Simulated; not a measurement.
This session for band-curvature effective masses by finite differences of MgO, space group P-6m2 with the Python package of the program (0.2.0) holds a mistake.

Run as a notebook:

**Cell 1**
```python
from dataclasses import dataclass

import dft as az
import numpy as np
from pymatgen.core import Lattice, Structure
from pymatgen.io.ase import AseAtomsAdaptor
```

**Cell 2**
```python
@dataclass(frozen=True)
class RunConfig:
    functional: str = "LDA"
    kgrid: tuple[int, ...] = (12, 12, 8)
    filling: str = "fixed"
```

**Cell 3**
```python
settings = RunConfig()
```

**Cell 4**
```python
pmg_structure = Structure(
    Lattice([[2.938021, 0.0, 0.0], [-1.46901, 2.544401, 0.0], [0.0, 0.0, 2.67968]]),
    ["Mg", "O"],
    [
        [0.0, 0.0, 0.0],
        [1 / 3, 2 / 3, 0.5],
    ],
)
crystal = az.Crystal.from_ase(AseAtomsAdaptor.get_atoms(pmg_structure))
```

**Cell 5**
```python
setup = crystal
setup = setup.functional(settings.functional)
setup = setup.kpoints(*settings.kgrid, center="gamma")
setup = setup.basis(34 * az.Ry)
setup = setup.occupations(settings.filling)
# step 1: where the edges lie on the mesh
res = setup.band_table().run(threads=1, backend="cpu")
data = res.report

{key: value for key, value in data.items() if isinstance(value, (int, float)) and "ev" in key}
```
Output:
```text
Traceback (most recent call last):
  File "<cell 5>", line 2, in <module>
    setup = setup.functional(settings.functional)
            ^^^^^^^^^^^^^^^^
AttributeError: 'Crystal' object has no attribute 'functional'
```

What is wrong, and how is it mended?

The fault: settings are called on the crystal, without .calculation(). The correction:

```diff
--- before
+++ after
@@
 # %%
-setup = crystal
+setup = crystal.calculation()
 setup = setup.functional(settings.functional)
```

Notebook, run cell by cell (the value of a cell's last expression is shown):

(earlier cells as before)

**Cell 5**
```python
setup = crystal.calculation()
setup = setup.functional(settings.functional)
setup = setup.kpoints(*settings.kgrid, center="gamma")
setup = setup.basis(34 * az.Ry)
setup = setup.occupations(settings.filling)
# step 1: where the edges lie on the mesh
res = setup.band_table().run(threads=1, backend="cpu")
data = res.report

{key: value for key, value in data.items() if isinstance(value, (int, float)) and "ev" in key}
```
Output:
```text
{'n_hpsi_unsolved_levels': 685,
 'gap_by_band_count_ev': 2.947586297205558,
 'fermi_energy_ev': 7.542113178456392,
 'harris_foulkes_ev': -2459.326964021305,
 'free_energy_ev': -2459.326964021091,
 'internal_energy_ev': -2459.326964021091,
 'lagrangian_ev': -2459.326964021091,
 'energy_sigma0_ev': -2459.326964021091,
 'lagrangian_sigma0_ev': -2459.326964021091,
 'entropy_ts_ev': 0.0,
 'loop_fermi_energy_ev': 7.542113178456392,
 'occupations_fermi_energy_ev': 7.542113178456392}
```

**Cell 6**
```python
sorted(key for key in data if key.endswith("_ev"))
```
Output:
```text
['band_edges_ev', 'eigenvalues_ev', 'energy_sigma0_ev', 'entropy_ts_ev', 'fermi_energy_ev',
 'free_energy_ev', 'gap_by_band_count_ev', 'harris_foulkes_ev', 'internal_energy_ev',
 'lagrangian_ev', 'lagrangian_sigma0_ev', 'loop_fermi_energy_ev', 'occupations_fermi_energy_ev',
 'residual_norms_ev']
```

**Cell 7**
```python
res.lattice.cell_ang
```
Output:
```text
array([[ 2.93802110e+00, -2.88675135e-07,  0.00000000e+00],
       [-1.46901030e+00,  2.54440106e+00,  0.00000000e+00],
       [ 0.00000000e+00,  0.00000000e+00,  2.67968000e+00]])
```

**Cell 8**
```python
levels = np.array(data["eigenvalues_ev"])
filled = round(data["n_electrons"] / 2)
edges = {"top filled band": (filled - 1, levels[:, filled - 1].argmax()), "lowest empty band": (filled, levels[:, filled].argmin())}
gap = levels[:, filled].min() - levels[:, filled - 1].max()
print(f"gap on the mesh {gap:.3f} eV")
if gap <= 0.05:
    print("no gap: band-edge masses have no meaning here")
    edges = {}
reciprocal = 2 * np.pi * np.linalg.inv(res.lattice.cell_ang).T
step = 0.006  # 1/A
```
Output:
```text
gap on the mesh 2.948 eV
```

**Cell 9**
```python
# second differences give the curvature tensor; masses are hbar^2/m_e = 7.61996 eV A^2 over its eigenvalues
# a slope that is not zero means that the extremum lies off this mesh point
pairs = [(0, 1), (0, 2), (1, 2)]
moves = [sign * axis for axis in np.eye(3) for sign in (-1, 1)]
moves += [s1 * np.eye(3)[i] + s2 * np.eye(3)[j] for i, j in pairs for s1 in (1, -1) for s2 in (1, -1)]
for name, (band, index) in edges.items():
    together = int(np.sum(np.abs(levels[index] - levels[index, band]) < 2e-3))
    print(name, "at k =", np.round(data["kpoints_frac"][index], 4), f"E = {levels[index, band]:.4f} eV, degeneracy {together}")
    centre = np.array(data["kpoints_frac"][index]) @ reciprocal
    points = [centre] + [centre + step * move for move in moves]
    table = setup.band_structure(points, intervals=1, cartesian=True).run(threads=1, backend="cpu").band_structure().channels[0].eigenvalues_ev
    if together > 1:
        level = np.flatnonzero(np.abs(levels[index] - levels[index, band]) < 2e-3)
        along = (table[1, level] + table[2, level] - 2 * table[0, level]) / step ** 2
        print("  degenerate level, no single mass tensor; masses of its branches along x:", np.round(7.61996 / along, 3), "m_e")
        continue
    e = table[:, band]
    hessian = np.diag((e[1:7:2] + e[2:7:2] - 2 * e[0]) / step ** 2)
    for (i, j), (pp, pm, mp, mm) in zip(pairs, e[7:].reshape(3, 4)):
        hessian[i, j] = hessian[j, i] = (pp - pm - mp + mm) / (4 * step ** 2)
    curvatures, axes = np.linalg.eigh(hessian)
    slope = (e[2:7:2] - e[1:7:2]) / (2 * step)
    print("  slope (eV A):", np.round(slope, 3) + 0.0, "" if np.abs(slope).max() < 0.05 else "- no extremum here, so these are local curvatures and no band-edge masses")
    for curvature, axis in zip(curvatures, axes.T):
        print(f"  principal mass {7.61996 / curvature:8.3f} m_e along", np.round(axis, 2) + 0.0)
```
Output:
```text
top filled band at k = [0.3333 0.3333 0.    ] E = 7.5421 eV, degeneracy 1
  slope (eV A): [0. 0. 0.]
  principal mass   -0.466 m_e along [0. 0. 1.]
  principal mass  -12.000 m_e along [-0.01  1.    0.  ]
  principal mass  -12.001 m_e along [1.   0.01 0.  ]
lowest empty band at k = [0. 0. 0.] E = 10.4897 eV, degeneracy 1
  slope (eV A): [0. 0. 0.]
  principal mass    0.301 m_e along [-0.01  1.    0.  ]
  principal mass    0.301 m_e along [1.   0.01 0.  ]
  principal mass    0.283 m_e along [0. 0. 1.]
```

Caveats:
- Absolute energies stand on the zero of these potentials, so only differences at equal settings mean something. A total without «per atom» is that of the cell as typed.
- Semilocal gaps usually lie well under measured ones.
- The Fermi level of a run with fixed occupations marks the highest occupied state on its mesh, not mid-gap.
- The zero of the levels is a convention of the potentials, so an absolute Fermi energy is no work function.
- This cell is a computed structure, which may not be the phase found in nature.
- Levels are Kohn-Sham eigenvalues on this mesh.
- The masses are finite-difference curvatures at extrema found on a coarse mesh, which needn't be the true band edges; a step that is long against the gap makes them too heavy. Negative values are curvatures of valence bands (the hole mass is their size). Spin-orbit coupling is left out, and light masses scale with the Kohn-Sham gap.
- Timing: 15 s on 1 thread of Arm Neoverse N1, on a shared host, peak memory 0.42 GiB.
